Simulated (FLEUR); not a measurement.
# TiNi (Pm-3m) in FLEUR: convergence with k mesh

Aim: find how far k mesh must go before the results for TiNi settle, at PBE. This setting moves, with any that are tied to it; all else stays.

All numbers are computed with FLEUR MaX-R8.1 (later development tree); they aren't measurements. Logs are shortened: lines on timing, memory, paths and dates and some standing lists are left out, and cuts for length are marked.

## Step 1: The crystal as given

The structure is cubic, space group Pm-3m (No. 221). The conventional cell has a = 2.988 Å, b = 2.988 Å, c = 2.988 Å, α = 90.00°, β = 90.00°, γ = 90.00°. Ni (site symmetry m-3m) is surrounded by 8 Ti at 2.59 Å. Ti (site symmetry m-3m) has 8 Ni at 2.59 Å as nearest neighbours.

The cell comes from a database or a generator and needn't be the stable form of this composition.

## Step 2: With k mesh 2 × 2 × 2

File inp.xml:

```xml
<?xml version="1.0" encoding="UTF-8" standalone="no"?>
<fleurInput fleurInputVersion="0.39">
   <comment>
      TiNi                                                                                                
   </comment>
   <calculationSetup>
      <cutoffs Kmax="4.38" Gmax="13.6" GmaxXC="13.6" numbands="0"/>
      <scfLoop itmax="60" minDistance="0.00001" maxIterBroyd="15" imix="Anderson" alpha="0.05" precondParam="0.0" spinf="2.0" sdNocoIR="T"/>
      <coreElectrons ctail="T" frcor="F" kcrel="0" coretail_lmax="0"/>
      <xcFunctional name="pbe" relativisticCorrections="F"/>
      <magnetism jspins="2"/>
      <soc l_soc="F" theta="0.0" phi="0.0" spav="F"/>
      <expertModes spex="0" secvar="F"/>
      <geometryOptimization l_f="T" forcealpha="1.0" forcemix="BFGS" epsdisp="0.0005" epsforce="0.0002"/>
      <ldaU l_linMix="F" mixParam="0.05" spinf="1.0"/>
   </calculationSetup>
   <cell>
      <bzIntegration valenceElectrons="30.0" mode="hist" fermiSmearingEnergy="0.00183747">
         <kPointListSelection listName="default-1"/>
         <!-- k-points included here -->
         <xi:include xmlns:xi="http://www.w3.org/2001/XInclude" href="kpts.xml"> </xi:include>
      </bzIntegration>
      <!-- symmetry operations included here -->
      <xi:include xmlns:xi="http://www.w3.org/2001/XInclude" href="sym.xml"> </xi:include>
      <bulkLattice scale="1.0">
         <bravaisMatrix>
            <row-1>    5.6466266278934194     0.0000000000000000     0.0000000000000000</row-1>
            <row-2>    0.0000000000000000     5.6466266278934194     0.0000000000000000</row-2>
            <row-3>    0.0000000000000000     0.0000000000000000     5.6466266278934194</row-3>
         </bravaisMatrix>
      </bulkLattice>
   </cell>
   <atomSpecies>
      <species name="Nickel (Ni1.000" element="Ni" atomicNumber="28">
         <mtSphere radius="2.24" gridPoints="747" logIncrement="0.016"/>
         <atomicCutoffs lmax="9" lnonsphr="9"/>
         <electronConfig flipSpins="F">
            <coreConfig>(1s1/2) (2s1/2) (2p1/2) (2p3/2)</coreConfig>
            <valenceConfig>(3s1/2) (3p1/2) (3p3/2) (4s1/2) (3d3/2) (3d5/2)</valenceConfig>
            <stateOccupation state="(3d3/2)" spinUp="1.6" spinDown="1.6"/>
            <stateOccupation state="(3d5/2)" spinUp="2.9" spinDown="1.9"/>
         </electronConfig>
         <energyParameters s="4" p="4" d="3" f="4"/>
         <lo type="SCLO" l="0" n="3" eDeriv="0"/>
         <lo type="SCLO" l="1" n="3" eDeriv="0"/>
         <lo type="SCLO" l="1" n="3" eDeriv="1"/>
         <lo type="SCLO" l="2" n="3" eDeriv="2"/>
         <lo type="SCLO" l="3" n="4" eDeriv="2"/>
      </species>
      <species name="Titanium (1.001" element="Ti" atomicNumber="22">
         <mtSphere radius="2.24" gridPoints="747" logIncrement="0.016"/>
         <atomicCutoffs lmax="9" lnonsphr="9"/>
         <electronConfig flipSpins="F">
            <coreConfig>(1s1/2) (2s1/2) (2p1/2) (2p3/2)</coreConfig>
            <valenceConfig>(3s1/2) (3p1/2) (3p3/2) (4s1/2) (3d3/2) (3d5/2)</valenceConfig>
            <stateOccupation state="(3d3/2)" spinUp="0.4" spinDown="0.4"/>
            <stateOccupation state="(3d5/2)" spinUp="1.1005" spinDown="0.0995"/>
         </electronConfig>
         <energyParameters s="4" p="4" d="3" f="4"/>
         <lo type="SCLO" l="0" n="3" eDeriv="0"/>
         <lo type="SCLO" l="1" n="3" eDeriv="0"/>
         <lo type="SCLO" l="1" n="3" eDeriv="1"/>
         <lo type="SCLO" l="2" n="3" eDeriv="2"/>
         <lo type="SCLO" l="3" n="4" eDeriv="2"/>
      </species>
   </atomSpecies>
   <atomGroups>
      <atomGroup species="Nickel (Ni1.000">
         <relPos label="                   1">.0000000000 .0000000000 .0000000000</relPos>
         <force calculate="T" relaxXYZ="TTT"/>
      </atomGroup>
      <atomGroup species="Titanium (1.001">
         <relPos label="                   2">1.000/2.000 1.000/2.000 1.000/2.000</relPos>
         <force calculate="T" relaxXYZ="TTT"/>
      </atomGroup>
   </atomGroups>
   <output dos="F" band="F" slice="F">
      <checks vchk="F" cdinf="F"/>
      <bandDOS minEnergy="-.5*Htr" maxEnergy="0.5*Htr" sigma="0.015" storeEVData="T"/>
      <vacuumDOS vacdos="F" integ="F" star="F" nstars="0" locx1="0.0" locy1="0.0" locx2="0.0" locy2="0.0" nstm="0" tworkf="0.0"/>
      <unfoldingBand unfoldBand="F" supercellX="1" supercellY="1" supercellZ="1"/>
      <plotting iplot="0" polar="F">
         <plot TwoD="T" vec1="  1.0  0.0  0.0" vec2="  0.0  1.0  0.0" vec3="  0.0  0.0  1.0" zero="  0.0  0.0  0.0" file="plot"/>
      </plotting>
      <chargeDensitySlicing numkpt="0" minEigenval="0.0" maxEigenval="0.0" nnne="0" pallst="F"/>
      <specialOutput eonly="F"/>
      <moessbauerParams electricFieldGradient="T" isomerShift="T" coreHyperfine="T" valenceHyperfine="T"/>
      <magneticCircularDichroism mcd="F" energyLo="-10.0" energyUp="0.0"/>
   </output>
  <!-- We include the file relax.xml here to enable relaxations (see documentation) -->
  <xi:include xmlns:xi="http://www.w3.org/2001/XInclude" href="relax.xml"> <xi:fallback/> </xi:include>
</fleurInput>
```

File crystal.txt:

```
TiNi
&input cartesian=F /
2.9880661300  0.0000000000  0.0000000000
0.0000000000  2.9880661300  0.0000000000
0.0000000000  0.0000000000  2.9880661300
1.8897261246
1.0 1.0 1.0

2
28 0.0000000000  0.0000000000  0.0000000000 : 1.000
22 0.5000000000  0.5000000000  0.5000000000 : 1.001

&kpt div1=2 div2=2 div3=2 gamma=T /
```

Potentials or basis: all-electron, FLAPW.

Started as:

```bash
$ inpgen -f crystal.txt -profile fastHighL
$ # inp.xml edited to the form shown
$ fleur_MPI
```

Run time: 50 s. Hardware: 1 thread of Arm Neoverse V1, shared host; peak memory 0.07 GiB.

What came out:

```
Free energy                                           : -64617.6766 eV
Band gap on the k mesh                                : none (metal or under the smearing width)
Net moment                                            : 0.00 μB per cell
Valence electrons inside the program's atomic spheres : Ni 17.11; Ti 10.12 (radii Ni 2.24, Ti 2.24 bohr)
```

## Step 3: With k mesh 4 × 4 × 4

inp.xml is that of step 2.

crystal.txt: that of step 2 with these lines changed.

```diff
@@ -12,2 +12,2 @@
 
-&kpt div1=2 div2=2 div3=2 gamma=T /
+&kpt div1=4 div2=4 div3=4 gamma=T /
```

Potentials or basis: all-electron, FLAPW.

Started as:

```bash
$ inpgen -f crystal.txt -profile fastHighL
$ # inp.xml edited to the form shown
$ fleur_MPI
```

It took 93 s on 1 thread of Arm Neoverse V1, shared host; peak memory 0.07 GiB.

What came out:

* Free energy: -64618.4286 eV
* Band gap on the k mesh: none (metal or under the smearing width)
* Net moment: 0.00 μB per cell
* Valence electrons inside the program's atomic spheres: Ni 17.04; Ti 10.05 (radii Ni 2.24, Ti 2.24 bohr)

## Step 4: With k mesh 5 × 5 × 5

inp.xml is that of step 3.

crystal.txt: that of step 3 with these lines changed.

```diff
@@ -12,2 +12,2 @@
 
-&kpt div1=4 div2=4 div3=4 gamma=T /
+&kpt div1=5 div2=5 div3=5 gamma=T /
```

Started as:

```bash
$ inpgen -f crystal.txt -profile fastHighL
$ # inp.xml edited to the form shown
$ fleur_MPI
```

Run time: 77 s. Hardware: 1 thread of Arm Neoverse V1, shared host; peak memory 0.07 GiB.

Results:

```yaml
Free_energy: -64618.3069 eV
Band_gap_on_the_k_mesh: none (metal or under the smearing width)
Net_moment: 0.00 μB per cell
Valence_electrons_inside_the_program's_atomic_spheres: Ni 17.04; Ti 10.03 (radii Ni 2.24, Ti 2.24 bohr)
```

## Step 5: With k mesh 6 × 6 × 6

inp.xml is that of step 4.

crystal.txt: that of step 4 with these lines changed.

```diff
@@ -12,2 +12,2 @@
 
-&kpt div1=5 div2=5 div3=5 gamma=T /
+&kpt div1=6 div2=6 div3=6 gamma=T /
```

Started as:

```bash
$ inpgen -f crystal.txt -profile fastHighL
$ # inp.xml edited to the form shown
$ fleur_MPI
```

It took 2.1 min on 1 thread of Arm Neoverse V1, shared host; peak memory 0.07 GiB.

Results:

- Free energy: -64618.3089 eV
- Band gap on the k mesh: none (metal or under the smearing width)
- Net moment: 0.57 μB per cell
- Site moments: Ni +0.21; Ti +0.27 μB
- Valence electrons inside the program's atomic spheres: Ni 17.03; Ti 10.04 (radii Ni 2.24, Ti 2.24 bohr)

## Step 6: With k mesh 8 × 8 × 8

inp.xml is that of step 5.

crystal.txt: that of step 5 with these lines changed.

```diff
@@ -12,2 +12,2 @@
 
-&kpt div1=6 div2=6 div3=6 gamma=T /
+&kpt div1=8 div2=8 div3=8 gamma=T /
```

Potentials or basis: all-electron, FLAPW.

Started as:

```bash
$ inpgen -f crystal.txt -profile fastHighL
$ # inp.xml edited to the form shown
$ fleur_MPI
```

Run time: 3.8 min. Hardware: 1 thread of Arm Neoverse V1, shared host; peak memory 0.07 GiB.

What came out:

```yaml
Free_energy: -64618.3295 eV
Band_gap_on_the_k_mesh: none (metal or under the smearing width)
Net_moment: 0.00 μB per cell
Valence_electrons_inside_the_program's_atomic_spheres: Ni 17.03; Ti 10.03 (radii Ni 2.24, Ti 2.24 bohr)
```

## Step 7: With k mesh 9 × 9 × 9

inp.xml is that of step 6.

crystal.txt: that of step 6 with these lines changed.

```diff
@@ -12,2 +12,2 @@
 
-&kpt div1=8 div2=8 div3=8 gamma=T /
+&kpt div1=9 div2=9 div3=9 gamma=T /
```

Started as:

```bash
$ inpgen -f crystal.txt -profile fastHighL
$ # inp.xml edited to the form shown
$ fleur_MPI
```

Run time: 4.8 min. Hardware: 1 thread of Arm Neoverse V1, shared host; peak memory 0.07 GiB.

What came out:

```yaml
Free_energy: -64618.3228 eV
Band_gap_on_the_k_mesh: none (metal or under the smearing width)
Net_moment: 0.00 μB per cell
Valence_electrons_inside_the_program's_atomic_spheres: Ni 17.03; Ti 10.04 (radii Ni 2.24, Ti 2.24 bohr)
```

## Step 8: With k mesh 11 × 11 × 11

inp.xml is that of step 7.

crystal.txt: that of step 7 with these lines changed.

```diff
@@ -12,2 +12,2 @@
 
-&kpt div1=9 div2=9 div3=9 gamma=T /
+&kpt div1=11 div2=11 div3=11 gamma=T /
```

Started as:

```bash
$ inpgen -f crystal.txt -profile fastHighL
$ # inp.xml edited to the form shown
$ fleur_MPI
```

Wall time 6.1 min (1 thread of Arm Neoverse V1, shared host); peak memory 0.07 GiB.

What came out:

| Item | Value |
| --- | --- |
| Free energy | -64618.3257 eV |
| Band gap on the k mesh | none (metal or under the smearing width) |
| Net moment | 0.00 μB per cell |
| Valence electrons inside the program's atomic spheres | Ni 17.03; Ti 10.04 (radii Ni 2.24, Ti 2.24 bohr) |

## Step 9: With k mesh 14 × 14 × 14

inp.xml is that of step 8.

crystal.txt: that of step 8 with these lines changed.

```diff
@@ -12,2 +12,2 @@
 
-&kpt div1=11 div2=11 div3=11 gamma=T /
+&kpt div1=14 div2=14 div3=14 gamma=T /
```

Potentials or basis: all-electron, FLAPW.

Started as:

```bash
$ inpgen -f crystal.txt -profile fastHighL
$ # inp.xml edited to the form shown
$ fleur_MPI
```

Log:

```text
Welcome to FLEUR        (www.flapw.de)
      MaX-Release 8.1          (www.max-centre.eu)

 ========== k-point set info ==========
 Selected k-point list: default-1
 k-point list type: mesh
 14 x 14 x 14
 Number of k points: 120

 ------------Calculation Setup---------------------------
 Number of MPI-tasks      :            1
 Number of PE/node        :            1
 Number of OMP-threads    :            1
 Most efficient MPI parallelization for:
           1           2           3           4           5           6           8          10          12          15          20          24          30          40          60         120
 Additional eigenvalue parallelization possible
 Number of basis functions:          350
 Approximate size of matrices (H+S) per k-point:         0.002 GB
 --------------------------------------------------------
 Iteration:     1   Distance:      23.93396860 me/bohr^3
 Iteration:     2   Distance:      19.92837546 me/bohr^3
 Iteration:     3   Distance:      14.69141312 me/bohr^3
 Iteration:     4   Distance:      18.89645834 me/bohr^3
 Iteration:     5   Distance:      19.19332605 me/bohr^3
 Iteration:     6   Distance:       9.44541852 me/bohr^3
 Iteration:     7   Distance:       3.83533236 me/bohr^3
 Iteration:     8   Distance:       4.32290521 me/bohr^3
 Iteration:     9   Distance:       3.41323633 me/bohr^3
 Iteration:    10   Distance:       3.39801993 me/bohr^3
[... 17 lines left out ...]
 Iteration:    28   Distance:       0.00151674 me/bohr^3
 Iteration:    29   Distance:       0.00021783 me/bohr^3
 Iteration:    30   Distance:       0.00012451 me/bohr^3
 Iteration:    31   Distance:       0.00012099 me/bohr^3
 Iteration:    32   Distance:       0.00007917 me/bohr^3
 Iteration:    33   Distance:       0.00005905 me/bohr^3
 Iteration:    34   Distance:       0.00002791 me/bohr^3
 Iteration:    35   Distance:       0.00001085 me/bohr^3
 Iteration:    36   Distance:       0.00001022 me/bohr^3
 Iteration:    37   Distance:       0.00000188 me/bohr^3

 ********************************************************************
 Run finished successfully
 Stop message:
   Structural relaxation: Done
 ********************************************************************
```

It took 12 min on 1 thread of Arm Neoverse V1, shared host; peak memory 0.08 GiB.

What came out:

```
Free energy                                           : -64618.3289 eV
Band gap on the k mesh                                : none (metal or under the smearing width)
Net moment                                            : 0.00 μB per cell
Valence electrons inside the program's atomic spheres : Ni 17.03; Ti 10.04 (radii Ni 2.24, Ti 2.24 bohr)
```

## Step 10: The series at a glance

```
      k mesh  energy less the tightest run, at zero smearing (meV/atom)  largest site moment (μB)  SCF cycles  CPU time (s)  peak memory (GiB)
   2 × 2 × 2                                                     324.50                      0.00          43            50               0.07
   4 × 4 × 4                                                     -49.81                      0.00          45            93               0.07
   5 × 5 × 5                                                       8.94                      0.00          37            77               0.07
   6 × 6 × 6                                                      10.98                      0.27          36           130               0.07
   8 × 8 × 8                                                      -0.88                      0.00          39           230               0.07
   9 × 9 × 9                                                       4.59                      0.00          43           290               0.07
11 × 11 × 11                                                       2.32                      0.00          41           370               0.07
14 × 14 × 14                                                       0.00                      0.00          38           700               0.08
```

Against the tightest run, the largest site moment stays within 0.02 μB from 8 × 8 × 8 on. Not settled before the last step: the energy (to 1 meV/atom). Meshes of other sizes hit other points, so gaps and Fermi surfaces needn't settle smoothly. The tightest run that finished is the yardstick and may itself not be fully converged.
